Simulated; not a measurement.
**Hg₃S₂F₂: which input changes reach the field gradients?**

Cell: a COD entry, taken as it stands.

Space group I2_13 (No. 199); a = 8.1400 Å.

| site | Wyckoff | site symmetry | x | y | z |
| --- | --- | --- | --- | --- | --- |
| Hg | 12b | 2.. | 0.3280 | 0.0000 | 0.2500 |
| S | 8a | .3. | 0.2880 | 0.2880 | 0.2880 |
| F | 8a | .3. | 0.0400 | 0.0400 | 0.0400 |

One atom of each set is listed; the run and its k-mesh use a cell of 14 atoms with edges of 7.05, 7.05, 7.05 Å.

Reference run. The numbers come from a DFT calculation (PBE, plane waves and PAW, scalar-relativistic, 420 eV cutoff, Γ-centred 4×4×4 k-points, Fermi–Dirac smearing 0.02 eV).

It gives V_zz (10²¹ V/m²) Hg -47.7 (η 0.35), S -3.94 (η 0.00), F -1.39 (η 0.00). Each of these runs changes the input as listed (caps on SCF iterations aside):

A. kpoints.mp_grid.shift: not typed → [0.5, 0.5, 0.5]
B. scf.mixing.algorithm: not typed → anderson; scf.mixing.beta: not typed → 0.3; scf.mixing.preconditioner: not typed → resta; kpoints.mp_grid.grid: [4, 4, 4] → [3, 3, 3]

Question: How does each run end, and how far do the gradients move?

Answer: 

```
run   Hg V_zz (η)    S V_zz (η)    F V_zz (η)  largest change of a gradient tensor, all atoms                                          note
  A  -47.7 (0.35)  -3.95 (0.00)  -1.39 (0.00)                                            0.00                                     converged
  B  -47.8 (0.35)  -3.93 (0.00)  -1.38 (0.00)                                            0.06  converged; mesh coarser than the reference's
```

Run B moves them most, on Hg (V_zz from -47.7 to -47.8).

In run B the shift comes from kpoints.mp_grid.grid: the other keys steer the path to self-consistency or leave the density as it is.

On the reference run: The largest force is 0.6 eV/Å, so the atoms aren't at the calculated equilibrium and relaxing them would move these values. Spin–orbit coupling is left out, which by the program's warning shifts gradients at and beside heavy atoms such as Hg by some per cent, and by up to a factor of two.

Time and hardware: 3 timed runs behind this (inputs of 14 atoms) took 16 to 33 s of wall time each, on one thread of Arm Neoverse V1. Launch command: `dft run input.yaml --threads 1 --pin off --max-ram 2560MiB --backend cpu --events-out ev --progress --plain --runs-dir out`. The hosts were shared, so the times are rough. The program was a development build.
